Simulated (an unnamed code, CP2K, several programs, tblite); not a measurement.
Energy against volume for MgSe (P6_3mc) from a database of computed structures, at fixed shape and fractional coordinates, computed by several methods (PBE and r2SCAN, where shown, with plane waves in the unnamed code); the cell shown is that of r2SCAN. With free coordinates or axes held, a curve is too stiff, and on another method's shape its minimum isn't the method's own volume. It is hexagonal, P6_3mc (No. 186); a = 4.223 Å, c = 6.813 Å in the conventional setting, 26.30 Å³ an atom. Mg is surrounded by 4 Se at 2.57–2.58 Å; Se is surrounded by 4 Mg at 2.57–2.58 Å. (Simulation; spin polarisation is off.) Energies count from each curve's lowest point; fits are third-order Birch-Murnaghan.

```
Mg Se
1.0
     4.22269    0.00000    0.00000
    -2.11134    3.65696    0.00000
     0.00000    0.00000    6.81254
Mg Se
2 2
Direct
  0.66667 0.33333 0.49810
  0.33333 0.66667 0.99810
  0.66667 0.33333 0.87690
  0.33333 0.66667 0.37690
```

PBE/DZVP (CP2K), on the shape of the cell shown:
```csv
V (Å³/atom),E (meV/atom)
23.144,127.19
24.722,44.60
26.300,9.15
27.878,0.00
29.456,14.02
```
The points scatter about the fit by more than 0.3 meV an atom, so no fit is quoted.

Question: GFN2-xTB (tblite), on the shape of the cell shown, as a cluster of 72 atoms at the zone centre, gives
```
V (Å³/atom)  E (meV/atom)
     23.144         65.09
     24.722         17.38
     26.300          0.00
     27.878          4.22
     29.456         22.77
```
What equilibrium volume and bulk modulus follow?

Answer: V₀ = 26.72 Å³ an atom and B₀ = 33 GPa.

Question: r2SCAN, on the shape of its own relaxed cell, gives

| V (Å³/atom) | E (meV/atom) |
| --- | --- |
| 24.722 | 16.22 |
| 25.511 | 3.84 |
| 26.300 | 0.00 |
| 27.089 | 3.49 |
| 27.878 | 13.29 |

What equilibrium volume and bulk modulus follow?

Answer: V₀ = 26.30 Å³ an atom and B₀ = 50 GPa.

Question: GFN1-xTB (tblite), on the shape of the cell shown, as a cluster of 72 atoms at the zone centre, gives
```tsv
V (Å³/atom)	E (meV/atom)
23.144	24.86
24.722	0.00
26.300	4.88
27.878	30.44
29.456	70.61
```
This method gives a far smaller gap than DFT in a full basis, or none.
What equilibrium volume and bulk modulus follow?

Answer: V₀ = 25.19 Å³ an atom and B₀ = 43 GPa.

Question: PBE, on the shape of its own relaxed cell, gives
```tsv
V (Å³/atom)	E (meV/atom)
25.302	15.43
26.110	3.74
26.918	0.00
27.725	3.09
28.533	12.04
```
What equilibrium volume and bulk modulus follow?

Answer: V₀ = 26.94 Å³ an atom and B₀ = 45 GPa.

Spin-orbit coupling is left out.

Wall times, where recorded: PBE single point in the unnamed code (5 runs, 4 atoms), 2.5 to 2.7 s each on 2 threads; r2SCAN single point in the unnamed code (5 runs, 4 atoms), 6.3 to 7.4 s each on 2 threads. They ran on Arm Neoverse V2. The times give a sense of scale, and aren't a controlled comparison. The hosts were shared with other jobs. The unnamed code was a development build.
